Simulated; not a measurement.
A plane-wave DFT run (scalar-relativistic PAW potentials unless the input names others): input and command.

```yaml
crystal:
  lattice:
    - [3.1452826441, 0.0, 0.0]
    - [-1.572641322, 2.7238946719, 0.0]
    - [0.0, 0.0, 5.09689373]
  atoms:
    - { symbol: Al, position: [0.0, 0.0, 0.99926377] }
    - { symbol: Ga, position: [0.6666666667, 0.3333333333, 0.49717421] }
    - { symbol: "N", position: [0.6491630584, 0.3245815292, 0.1088488593] }
    - { symbol: "N", position: [-0.0175036083, -0.0087518041, 0.6252036093] }
basis:
  ecutwfc: 420
kpoints:
  mp_grid: { grid: [9, 9, 6] }
hamiltonian:
  xc: pbesol
scf:
  occupations: { method: gaussian, width: 0.05 }
  convergence: { dr2_threshold: 1.0e-11 }
output:
  forces: true
  eigenvalues: true
  stress: true
```

```bash
dft run input.yaml --threads 1 --pin off --max-ram 1228MiB --backend cpu --events-out ev --progress --plain --runs-dir out
```

Abridged log:
```
Pseudopotentials: kind: paw
Pseudopotential: Al, paw, valence charge 3, recommended cutoff 420 eV (normal)
Pseudopotential: Ga, paw, valence charge 13, recommended cutoff 420 eV (normal)
Pseudopotential: N, paw, valence charge 5, recommended cutoff 420 eV (normal)
Functional definition: PBEsol
Crystal: 4 atoms, lattice volume = 43.667 Å³
Basis set: ecut = 420 eV, 845 PW (Γ), exchange–correlation on 48×48×72 points (8 copies of the dense FFT grid, shifted against one another)
Bands: 17, of which v1, the nominal top of the filled ones, is band 13 counted from 1 (12 counted from 0)
Symmetry: 2 space group operations
Space group: Cm (ITA 8), of the structure as read, at distance tolerance 3.5e-5 Å
k-points: 140 of 486 (time reversal used)
Initial density: superposition of atomic densities (neutral atoms: chi_scale 0, normalization atom), corrected by the library's trained network
Initial wavefunctions: pseudopotential atomic-orbital guess
Functional: x = pbesol(κ = 0.804, μ = 0.12345679), c = pbesol(β = 0.046)
SCF iter   1: F=—  HF=-5028.758085 eV  |F-HF|=—  |Δ(HF+E_count)|=         —  Δρ=1.17e-2  dr2=6.27e-2  ethr=1.77e-3  ⟨swp⟩=5.2  Hψ=11776  notcnv=0
SCF iter   2: F=—  HF=-5028.740626 eV  |F-HF|=—  |Δ(HF+E_count)|=   1.75e-2  Δρ=1.94e-3  dr2=2.16e-3  ethr=2.41e-4  ⟨swp⟩=2.7  Hψ=4880  notcnv=0
SCF iter   3: F=—  HF=-5028.740016 eV  |F-HF|=—  |Δ(HF+E_count)|=   6.10e-4  Δρ=6.67e-4  dr2=1.11e-4  ethr=8.29e-6  ⟨swp⟩=2.0  Hψ=3196  notcnv=0
SCF iter   4: F=—  HF=-5028.740003 eV  |F-HF|=—  |Δ(HF+E_count)|=   1.29e-5  Δρ=1.53e-4  dr2=6.80e-6  ethr=4.28e-7  ⟨swp⟩=2.1  Hψ=4214  notcnv=0
SCF iter   5: F=—  HF=-5028.739909 eV  |F-HF|=—  |Δ(HF+E_count)|=   9.41e-5  Δρ=5.20e-5  dr2=5.88e-7  ethr=2.61e-8  ⟨swp⟩=2.0  Hψ=4193  notcnv=0
SCF iter   6: F=—  HF=-5028.739908 eV  |F-HF|=—  |Δ(HF+E_count)|=   4.73e-7  Δρ=9.20e-6  dr2=6.25e-8  ethr=2.26e-9  ⟨swp⟩=2.0  Hψ=3891  notcnv=0
SCF iter   7: F=—  HF=-5028.739908 eV  |F-HF|=—  |Δ(HF+E_count)|=   1.53e-8  Δρ=2.27e-6  dr2=3.57e-9  ethr=2.41e-10  ⟨swp⟩=2.9  Hψ=4061  notcnv=0
SCF iter   8: F=—  HF=-5028.739908 eV  |F-HF|=—  |Δ(HF+E_count)|=  6.18e-10  Δρ=7.20e-7  dr2=1.18e-10  ethr=1.37e-11  ⟨swp⟩=2.0  Hψ=3205  notcnv=0
SCF iter   9: F=-5028.739908 eV  HF=-5028.739908 eV  |F-HF|=1.82e-12  |Δ(HF+E_count)|=  6.46e-11  Δρ=9.65e-8  dr2=2.02e-12  ethr=1.00e-12  ⟨swp⟩=5.0  Hψ=10231  notcnv=0
SCF 1 converged in 9 iterations: F = -5028.739908 eV  dr2 = 2.02e-12
SCF converged after 9 iterations
Free energy (F): -5028.739908 eV
Harris-Foulkes:  -5028.739908 eV  (|F-HF|=1.82e-12)
Internal energy: -5028.739908 eV  (E = F + TS)
E sigma→0 (E₀):  -5028.739908 eV
Fermi energy:    9.865200 eV
--- Forces (eV/Å), atoms counted from 1 ---
  atom   1  Al    -0.65372151    -0.37742629    -0.18368340
  atom   2  Ga    -0.51843226    -0.29931700    -0.20517736
  atom   3  N      0.64792920     0.37408210     0.29152479
  atom   4  N      0.52422438     0.30266108     0.09733035
--- Stress (GPa, compression-positive) ---
        1.152431       0.040427       1.643514
        0.040427       1.105749       0.948883
        1.643486       0.948867      -0.916328
  P = ⅓ Tr σ = 0.4473 GPa (4.473 kbar)
```

Apart from outputs and empty bands, the input differs from a reference run on usual settings in scf.convergence.dr2_threshold: not typed → 1e-11. The reference, at the same geometry (not necessarily relaxed), gave pressure 0.45 GPa, largest force 0.803 eV/Å, gap on the mesh 2.75 eV. This run converged in 9 SCF iterations (reference: 6) with an energy at zero smearing within 0.01 meV/atom of the reference's, pressure 0.45 GPa, largest force 0.803 eV/Å, gap on the mesh 2.75 eV.

Cost: 3 timed runs behind this (inputs of 4 atoms) took 2.5 to 4.5 s of wall time each, on one thread (processor not recorded). The program was a development build.
